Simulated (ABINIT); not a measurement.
# CaSi2 (P-3m1) in ABINIT: notebook

Aim: see how the results for CaSi2 move with the level of theory and the settings. Levels: SOGGA, rPW86PBE. Tasks: band structure.

Program: ABINIT 10.8.3 (patched build). These are calculated values, not measurements. Logs are shortened: lines on timing, memory, paths and dates and some standing lists are left out, and cuts for length are marked. The log counts tension as positive stress, the text compression.

## (1) Starting point

It takes space group P-3m1 (No. 164, trigonal). Conventional cell: a = 3.850 Å, b = 3.850 Å, c = 5.200 Å, α = 90.00°, β = 90.00°, γ = 120.00°. Ca (site symmetry -3m) is surrounded by 6 Si at 3.04 Å. Si (site symmetry 3m) has 3 Si at 2.45 Å as nearest neighbours.

Measurements of this composition are mostly on another form, of space group No. 166.

## (2) Band structure, SOGGA

run.abi

```
ndtset 2

pp_dirpath "./"
pseudos "Ca.GGA_PBE-JTH.xml, Si.GGA_PBE-JTH.xml"

acell 7.2754455798 7.2754455799 9.8265758481
rprim
     1.0000000000     0.0000000000     0.0000000000
    -0.5000000000     0.8660254038     0.0000000000
     0.0000000000     0.0000000000     1.0000000000
ntypat 2
znucl 20 14
natom 3
typat 1 2 2
xred
     0.0000000000     0.0000000000     0.0000000000
     0.6666666667     0.3333333333     0.6000000000
     0.3333333333     0.6666666667     0.4000000000

ecut 517.016339 eV
pawecutdg 38.0

ixc -150130

occopt 3
tsmear 0.05 eV

nstep 100

iomode 3
prtwf 0
prteig 0
prtebands 0
enunit 1
prtden1 1

kptopt1 1
ngkpt1 8 8 5
nshiftk1 1
shiftk1 0.0 0.0 0.0
nband1 13
tolvrs1 1.0e-9

iscf2 -2
getden2 1
nband2 19
nbdbuf2 4
tolwfr2 1.0e-11
kptopt2 -7
ndivsm2 6
prteig2 1
prtvol2 -3
kptbounds2
     0.0000000000     0.0000000000     0.0000000000
     0.5000000000     0.0000000000     0.0000000000
     0.3333333333     0.3333333333     0.0000000000
     0.0000000000     0.0000000000     0.0000000000
     0.0000000000     0.0000000000     0.5000000000
     0.5000000000     0.0000000000     0.5000000000
     0.3333333333     0.3333333333     0.5000000000
     0.0000000000     0.0000000000     0.5000000000
```

Potentials or basis: JTH PAW PBE v2.0.

The run is started by

```sh
$ abinit run.abi > log 2>&1
```

run.abo:

```text
.Version 10.8.3 of ABINIT
 DATASET    1 : space group P-3 m 1 (#164); Bravais hP (primitive hexag.)
================================================================================
 Values of the parameters that define the memory need for DATASET  1.
     intxc =       0    ionmov =       0      iscf =      17    lmnmax =      18
     lnmax =       6     mgfft =      40  mpssoang =       3    mqgrid =    3001
     natom =       3  nloc_mem =       2    nspden =       1   nspinor =       1
    nsppol =       1      nsym =      12    n1xccc =       1    ntypat =       2
    occopt =       3   xclevel =       2
       mpw =        1801          nfft =       36000          nkpt =          40
 PAW method is used; the additional fine FFT grid is defined by:
   mgfftf=        60    nfftf =    121500
================================================================================
================================================================================

 DATASET    2 : space group P-3 m 1 (#164); Bravais hP (primitive hexag.)
================================================================================
 Values of the parameters that define the memory need for DATASET  2.
     intxc =       0    ionmov =       0      iscf =      -2    lmnmax =      18
     lnmax =       6     mgfft =      40  mpssoang =       3    mqgrid =    3001
     natom =       3  nloc_mem =       2    nspden =       1   nspinor =       1
    nsppol =       1      nsym =      12    n1xccc =       1    ntypat =       2
    occopt =       3   xclevel =       2
       mpw =        1809          nfft =       36000          nkpt =          64
 PAW method is used; the additional fine FFT grid is defined by:
   mgfftf=        60    nfftf =    121500
================================================================================
================================================================================

--------------------------------------------------------------------------------
------------- Echo of variables that govern the present computation ------------
--------------------------------------------------------------------------------
 -outvars: echo values of preprocessed input variables --------
            acell      7.2754455798E+00  7.2754455799E+00  9.8265758481E+00 Bohr
              amu      4.00780000E+01  2.80855000E+01
             ecut      1.90000000E+01 Hartree
           enunit           1
           getden1          0
           getden2          1
             iscf1         17
             iscf2         -2
              ixc     -150130
           jdtset        1    2
           kptopt1          1
           kptopt2         -7
         kptrlatt        8    0    0      0    8    0      0    0    5
          kptrlen1     4.91328792E+01
          kptrlen2     3.00000000E+01
            natom           3
            nband1         13
            nband2         19
           nbdbuf1          0
           nbdbuf2          4
           ndtset           2
           ndivsm1          0
           ndivsm2          6
            ngfft          30      30      40
          ngfftdg          45      45      60
             nkpt1         40
             nkpt2         64
            nstep         100
             nsym          12
           ntypat           2
           occopt           3
        pawecutdg      3.80000000E+01 Hartree
         pawxcdev           0
        prtebands           0
           prteig1          0
           prteig2          1
           prtvol1          0
           prtvol2         -3
            prtwf           0
            rprim      1.0000000000E+00  0.0000000000E+00  0.0000000000E+00
                      -5.0000000000E-01  8.6602540380E-01  0.0000000000E+00
                       0.0000000000E+00  0.0000000000E+00  1.0000000000E+00
           shiftk1     0.00000000E+00  0.00000000E+00  0.00000000E+00
           shiftk2     5.00000000E-01  5.00000000E-01  5.00000000E-01
          spgroup         164
           tolvrs1     1.00000000E-09
           tolvrs2     0.00000000E+00
           tolwfr1     0.00000000E+00
           tolwfr2     1.00000000E-11
           tsmear      1.83746611E-03 Hartree
[... 257 lines left out ...]
 Non-SCF case, kpt    1 (  0.00000  0.00000  0.00000), residuals and eigenvalues=
  5.82E-12  3.37E-12  5.38E-12  7.43E-12  4.28E-12  8.14E-12  9.24E-12  8.40E-12
  6.51E-12  8.08E-12  2.26E-12  3.83E-12  5.28E-12  6.30E-12  9.57E-12  3.54E-12
  7.82E-12  1.15E-08  6.81E-12
 -1.2898E+00 -5.9772E-01 -5.9206E-01 -5.9206E-01 -1.9103E-01  5.6007E-02
  1.2887E-01  1.8916E-01  1.8916E-01  2.9238E-01  3.1448E-01  3.1448E-01
  3.3544E-01  3.4037E-01  3.4037E-01  3.4786E-01  3.4786E-01  4.7456E-01
  4.8869E-01
 Non-SCF case, kpt    2 (  0.05000  0.00000  0.00000), residuals and eigenvalues=
  4.39E-12  7.78E-12  9.72E-12  5.04E-12  3.40E-12  5.89E-12  9.34E-12  8.53E-12
  8.69E-12  9.94E-12  3.92E-12  8.49E-12  8.10E-12  9.91E-12  5.36E-12  5.89E-12
[... 487 lines left out ...]
  8.03E-12  7.87E-12  5.81E-12  4.28E-12  7.12E-12  9.27E-12  9.77E-12  9.85E-12
  7.39E-12  1.69E-10  1.20E-09
 -1.2898E+00 -5.9808E-01 -5.9218E-01 -5.9208E-01 -1.7928E-01 -6.0020E-03
  1.8961E-01  1.9726E-01  2.5549E-01  2.6857E-01  2.7189E-01  2.8055E-01
  3.0652E-01  3.1460E-01  3.1756E-01  4.3151E-01  4.3737E-01  4.8290E-01
  4.9061E-01
 Non-SCF case, kpt   64 (  0.00000  0.00000  0.50000), residuals and eigenvalues=
  3.98E-12  8.27E-12  3.88E-12  3.75E-12  2.60E-12  8.03E-12  2.37E-12  8.64E-12
  7.69E-12  8.49E-12  6.73E-12  4.44E-12  5.47E-12  7.77E-12  6.23E-12  3.42E-12
  2.71E-12  3.61E-12  2.16E-08
 -1.2898E+00 -5.9810E-01 -5.9205E-01 -5.9205E-01 -1.8022E-01 -7.0651E-03
  2.0118E-01  2.0118E-01  2.6585E-01  2.6585E-01  2.6919E-01  2.7029E-01
  2.9802E-01  3.1491E-01  3.1491E-01  4.3765E-01  4.3765E-01  4.8157E-01
  4.8749E-01

--- !ResultsGS
iteration_state: {dtset: 2, }
comment   : Summary of ground state results
lattice_vectors:
- [  7.2754456,   0.0000000,   0.0000000, ]
- [ -3.6377228,   6.3007207,   0.0000000, ]
- [  0.0000000,   0.0000000,   9.8265758, ]
lattice_lengths: [   7.27545,    7.27545,    9.82658, ]
lattice_angles: [ 90.000,  90.000, 120.000, ] # degrees, (23, 13, 12)
lattice_volume:   4.5045565E+02
convergence: {deltae:  0.000E+00, res2:  0.000E+00, residm:  1.000E-11, diffor:  0.000E+00, }
etotal    :  -4.49378934E+01
entropy   :   0.00000000E+00
fermie    :   2.28362235E-01
cartesian_stress_tensor: null
pressure_GPa: null
xred      :
- [  0.0000E+00,   0.0000E+00,   0.0000E+00, Ca]
- [  6.6667E-01,   3.3333E-01,   6.0000E-01, Si]
- [  3.3333E-01,   6.6667E-01,   4.0000E-01, Si]
cartesian_forces: null
force_length_stats: {min: null, max: null, mean: null, }
...

 Integrated electronic density in atomic spheres:
 ------------------------------------------------
 Atom  Sphere_radius  Integrated_density
    1        1.91415          7.42153059
    2        1.90945          1.47543810
    3        1.90945          1.47543810

================================================================================

 ----iterations are completed or convergence reached----

 Mean square residual over all n,k,spin=   69.757E-13; max=  99.997E-13
 reduced coordinates (array xred) for    3 atoms
       0.000000000000      0.000000000000      0.000000000000
       0.666666666667      0.333333333333      0.600000000000
       0.333333333333      0.666666666667      0.400000000000

 cartesian coordinates (angstrom) at end:
    1      0.00000000000000     0.00000000000000     0.00000000000000
    2      1.92499999868280     1.11139926746988     3.11999999789796
    3     -0.00000000001764     2.22279853493976     2.07999999859864
 length scales=  7.275445579800  7.275445579900  9.826575848100 bohr
              =  3.849999997383  3.849999997436  5.199999996497 angstroms
 Eigenvalues (   eV  ) for nkpt=  64  k points:
 kpt#   1, nband= 19, wtk=  1.00000, kpt=  0.0000  0.0000  0.0000 (reduced coord)
 -35.09645  -16.26468  -16.11086  -16.11086   -5.19826    1.52403    3.50683    5.14739
   5.14739    7.95618    8.55745    8.55745    9.12775    9.26195    9.26195    9.46568
   9.46568   12.91345   13.29783
 kpt#   2, nband= 19, wtk=  1.00000, kpt=  0.0500  0.0000  0.0000 (reduced coord)
 -35.09614  -16.26406  -16.11464  -16.11176   -5.16697    1.52797    3.54266    4.89206
   5.09323    8.13278    8.31859    8.54916    9.17889    9.36290    9.38265    9.45234
   9.50652   12.59569   13.35696
 kpt#   3, nband= 19, wtk=  1.00000, kpt=  0.1000  0.0000  0.0000 (reduced coord)
 -35.09525  -16.26208  -16.12530  -16.11415   -5.07339    1.53385    3.64819    4.31061
   4.94750    7.79217    8.52932    8.60663    9.17360    9.20661    9.43248    9.71197
   9.93688   12.25771   13.52253
 kpt#   4, nband= 19, wtk=  1.00000, kpt=  0.1500  0.0000  0.0000 (reduced coord)
 -35.09385  -16.25905  -16.14199  -16.11797   -4.91838    1.51733    3.64388    3.81723
   4.74697    7.35543    8.48583    8.61409    8.91906    9.45253    9.46647   10.19436
  10.47378   12.08891   13.76561
 kpt#   5, nband= 19, wtk=  1.00000, kpt=  0.2000  0.0000  0.0000 (reduced coord)
[... 225 lines left out ...]
   6.32951    7.52375    7.62867    8.31162    8.54805    8.72230    9.93443   11.25726
  11.65445   12.60225   12.94217
 kpt#  62, nband= 19, wtk=  1.00000, kpt=  0.0556  0.0556  0.5000 (reduced coord)
 -35.09522  -16.27235  -16.12368  -16.11367   -4.80146   -0.07825    4.50222    5.07978
   6.64769    7.40413    7.50450    7.98665    8.54772    8.58659    9.15103   11.46426
  11.85399   12.82228   13.37864
 kpt#  63, nband= 19, wtk=  1.00000, kpt=  0.0278  0.0278  0.5000 (reduced coord)
 -35.09604  -16.27454  -16.11396  -16.11135   -4.87845   -0.16332    5.15949    5.36763
   6.95220    7.30814    7.39852    7.63424    8.34072    8.56078    8.64113   11.74211
  11.90148   13.14024   13.35006
 kpt#  64, nband= 19, wtk=  1.00000, kpt=  0.0000  0.0000  0.5000 (reduced coord)
 -35.09633  -16.27525  -16.11057  -16.11057   -4.90416   -0.19225    5.47444    5.47444
   7.23419    7.23419    7.32512    7.35502    8.10957    8.56918    8.56918   11.90912
  11.90912   13.10430   13.26540

== END DATASET(S) ==============================================================
================================================================================

 -outvars: echo values of variables after computation  --------
            acell      7.2754455798E+00  7.2754455799E+00  9.8265758481E+00 Bohr
           etotal1    -4.4937893381E+01
            fcart1    -7.4020077358E-29 -1.5669687582E-28 -0.0000000000E+00
                       2.2206023207E-28 -1.1396136423E-28 -1.7573731285E-02
                      -1.4804015472E-28  2.7065824005E-28  1.7573731285E-02
            rprim      1.0000000000E+00  0.0000000000E+00  0.0000000000E+00
                      -5.0000000000E-01  8.6602540380E-01  0.0000000000E+00
                       0.0000000000E+00  0.0000000000E+00  1.0000000000E+00
           strten1     7.8262059268E-05  7.8262059119E-05  2.2544629216E-04
                       0.0000000000E+00  0.0000000000E+00  1.8705766624E-14
           xangst      0.0000000000E+00  0.0000000000E+00  0.0000000000E+00
                       1.9249999987E+00  1.1113992675E+00  3.1199999979E+00
                      -1.7639355618E-11  2.2227985349E+00  2.0799999986E+00
             xred      0.0000000000E+00  0.0000000000E+00  0.0000000000E+00
                       6.6666666667E-01  3.3333333333E-01  6.0000000000E-01
                       3.3333333333E-01  6.6666666667E-01  4.0000000000E-01
 Calculation completed.
```

Wall time 2 min (1 thread of Arm Neoverse V2, shared host); peak memory 0.14 GiB.

Results:

```
Free energy                                           : -1222.8224 eV
Pressure                                              : -3.7 GPa
Largest force                                         : 0.904 eV/Å
Band gap on the k mesh                                : none (metal or under the smearing width)
Valence electrons inside the program's atomic spheres : Ca 7.42; Si 1.48
```

Forces in eV/Å, atoms in the order of the input:
```
Ca   0.000  0.000  0.000
Si   0.000  0.000 -0.904
Si   0.000  0.000  0.904
```

Levels at the corners of the path, in eV from the Fermi level:
| point | band 6 | band 7 | band 8 | band 9 | band 10 | band 11 | band 12 | band 13 |
| --- | --- | --- | --- | --- | --- | --- | --- | --- |
| Γ | -4.69 | -2.71 | -1.07 | -1.07 | 1.74 | 2.34 | 2.34 | 2.91 |
| M | -7.62 | -3.40 | -2.45 | -1.22 | -0.21 | 0.71 | 1.18 | 1.68 |
| K | -7.98 | -5.05 | -2.32 | -2.32 | 1.04 | 1.04 | 2.05 | 3.55 |
| Γ | -4.69 | -2.71 | -1.07 | -1.07 | 1.74 | 2.34 | 2.34 | 2.91 |
| A | -6.41 | -0.74 | -0.74 | 1.02 | 1.02 | 1.11 | 1.14 | 1.90 |
| L | -7.32 | -3.56 | -2.86 | -2.64 | 0.63 | 1.40 | 2.13 | 3.39 |
| H | -7.98 | -4.64 | -2.78 | -2.78 | 0.15 | 2.44 | 2.44 | 3.88 |
| A | -6.41 | -0.74 | -0.74 | 1.02 | 1.02 | 1.11 | 1.14 | 1.90 |

Caveat: the PAW data sets were made with another functional, which shifts forces and pressure a little.

(Part 1 of 2 ends here.)
